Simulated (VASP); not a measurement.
Input of a VASP 6.6.1 run:

The input INCAR:

```
  PREC = Accurate
  ENCUT = 600
  EDIFF = 1E-6
  ISMEAR = -1
  SIGMA = 0.05
  LREAL = False
  LASPH = True
  NELM = 80
  ALGO = Normal
  ISIF = 3
  LWAVE = False
  LCHARG = False
  GGA = PE
  IBRION = 2
  NSW = 60
  EDIFFG = -0.005
  PSTRESS = 100
```

Contents of KPOINTS:

```
regular mesh
0
Gamma
  8 8 8
```

POSCAR

```
LiHg
1.0
    3.2870000000      0.0000000000      0.0000000000
    0.0000000000      3.2870000000      0.0000000000
    0.0000000000      0.0000000000      3.2870000000
Hg Li
1 1
Direct
    0.5000000000      0.5000000000      0.5000000000
    0.0000000000      0.0000000000      0.0000000000
```

Potentials or basis: VASP PAW PBE potentials, release 64 (Hg, Li_sv).

Launch:

```console
$ cat potpaw_PBE.64/Hg/POTCAR potpaw_PBE.64/Li_sv/POTCAR > POTCAR
$ mpirun -np 1 vasp_std > vasp.out
```

What does it give for the band gap on the k mesh?

None (metal or under the smearing width).

What does it give for the space group after relaxing (to 0.05 Å)?

Pm-3m (No. 221).

Predict the relaxed cell.

a = 3.139 Å, b = 3.139 Å, c = 3.139 Å, α = 90.00°, β = 90.00°, γ = 90.00°.

Estimate the relaxed volume.

15.47 Å³/atom.

Final structure:
```xyz
2
Lattice="3.1390 0.0000 0.0000 0.0000 3.1390 0.0000 0.0000 0.0000 3.1390" Properties=species:S:1:pos:R:3 pbc="T T T"
Hg    1.5695    1.5695    1.5695
Li    3.1390    3.1390    0.0000
```

Caveat: the cutoff is under 1.25 times the usual one of these potentials, so pressure, stress and relaxed cells hold a basis-set (Pulay) error; the cell is relaxed towards a set pressure, so the enthalpy falls and the energy may rise. Spin-orbit coupling is left out, which matters for the levels of Hg.

Timing: the PBE cell relaxation behind this (2 atoms in its input) took 41 s on one MPI rank of Intel Xeon Platinum 8488C (Sapphire Rapids). The host was shared with other jobs, which can slow a run.
